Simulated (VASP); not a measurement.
Set up this calculation in VASP 6.6.1, as the native input.

| Item | Value |
| --- | --- |
| Task | single point |
| Functional | PBEsol |
| Potentials or basis | VASP PAW PBE potentials, release 64 (Ca_sv, O, H) |
| Cutoff | 520 eV |
| k mesh | 9 × 9 × 6 |
| Occupations | fermi-dirac, width 0.05 eV |
| Spin | no spin polarisation |
| Ladder | free |
| Further INCAR settings | ALGO = Normal; EDIFF = 1e-07; NBANDS = 20 |

The structure of CaH2O2 (Portlandite) lies in POSCAR:

```
CaH2O2
1.0
    3.5890000000      0.0000000000      0.0000000000
   -1.7945000000      3.1081651742      0.0000000000
    0.0000000000      0.0000000000      4.9110000000
Ca O H
1 2 2
Direct
    0.0000000000      0.0000000000      0.0000000000
    0.6666666667      0.3333333333      0.2341000000
    0.3333333333      0.6666666667      0.7659000000
    0.6666666667      0.3333333333      0.4285000000
    0.3333333333      0.6666666667      0.5715000000
```

One way to write it, as run:

INCAR

```
  PREC = Accurate
  ENCUT = 520
  EDIFF = 1E-7
  ISMEAR = -1
  SIGMA = 0.05
  LREAL = F
  LASPH = T
  NELM = 80
  ALGO = Normal
  ISIF = 2
  LWAVE = F
  LCHARG = T
  GGA = PS
  LVHAR = T
  NBANDS = 20
  KPAR = 2
```

KPOINTS

```
Automatic mesh
0
Gamma
  9 9 6
```

Potentials or basis: VASP PAW PBE potentials, release 64 (Ca_sv, O, H).

Run with:

```console
$ cat potpaw_PBE.64/Ca_sv/POTCAR potpaw_PBE.64/O/POTCAR potpaw_PBE.64/H/POTCAR > POTCAR
$ mpirun -np 2 vasp_std > vasp.out
```

Results of the run:

```
Pressure               : 0.6 GPa
Largest force          : 1.211 eV/Å
Band gap on the k mesh : 4.07 eV, direct
```

Caveat: the PAW data sets were made with another functional, which shifts forces and pressure a little; an odd mesh through Γ misses points on the zone boundary, where band edges often lie.

Run time: 31 s on 2 MPI ranks on Intel(R) Xeon(R) Platinum 8259CL CPU @ 2.50GHz (Skylake/Cascade Lake), on a shared host, peak memory 0.21 GiB a rank.
